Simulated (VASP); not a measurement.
## VASP inputs for Bi₂O₃ (database structure)

INCAR

```
NSW = 0
LREAL = .FALSE.
SIGMA = 0.02
LWAVE = .FALSE.
GGA = PE
LASPH = .TRUE.
ENCUT = 520
NELM = 120
LELF = .TRUE.
ISMEAR = -1
PREC = Accurate
LCHARG = .TRUE.
NBANDS = 32
ISIF = 2
IBRION = -1
EDIFF = 1E-7
```

KPOINTS

```
KPOINTS created by Atomic Simulation Environment
0
Gamma
12 12 4
0 0 0
```

KPOINTS_OPT

```
special points
8
Reciprocal
0.0000000000 0.0000000000 0.0000000000 1
0.5000000000 0.0000000000 0.0000000000 1
0.3333333333 0.3333333333 0.0000000000 1
0.0000000000 0.0000000000 0.5000000000 1
0.5000000000 0.0000000000 0.5000000000 1
0.3333333333 0.3333333333 0.5000000000 1
0.0000000000 0.5000000000 0.0000000000 1
0.0000000000 0.5000000000 0.5000000000 1
```

POSCAR

```
Bi O
 1.0000000000000000
     3.8511139900530287    0.0000000000287699   -0.0000000000000000
    -1.9255569950514297    3.3351625482411897    0.0000000000000000
    -0.0000000000000000   -0.0000000000000000    5.8954446504385682
 Bi  O
   2   3
Cartesian
  1.9255569950182088  1.1117208494329101  4.4611840900840125
 -0.0000000000166103  2.2234416988370502  1.4342605603545562
  1.9255569950182088  1.1117208494329101  2.1724773501738963
 -0.0000000000166103  2.2234416988370502  3.7229673002646715
  0.0000000000000000  0.0000000000000000  0.0000000000000000
```

VASP ran with the recommended PBE PAW datasets (48 valence electrons in the cell).

**Question.** Estimate the main results of this run.

**Answer.** gap between bands v and c 1.13 eV; least direct gap 1.59 eV; pressure 5.7 GPa; largest force 0.26 eV/Å.

Band v is the last that the valence electrons fill when counted band by band, and c is the next. Levels in eV from the top of v:

| point | v−1 | v | c | c+1 |
| --- | --- | --- | --- | --- |
| Γ | -2.09 | -0.41 | 2.29 | 4.22 |
| M | -1.72 | 0.00 | 2.88 | 4.26 |
| K | -0.74 | -0.74 | 3.92 | 4.19 |
| A | -1.61 | -0.76 | 1.43 | 3.06 |
| L | -1.51 | -0.46 | 1.13 | 4.31 |
| H | -0.75 | -0.75 | 3.68 | 3.80 |

Time and hardware: the PBE single point behind this (5 atoms in its input) took 3.3 min of wall time on one MPI rank of Intel Xeon Platinum 8488C. The command was `mpirun -np 1 vasp_std`. The host was shared with other jobs.
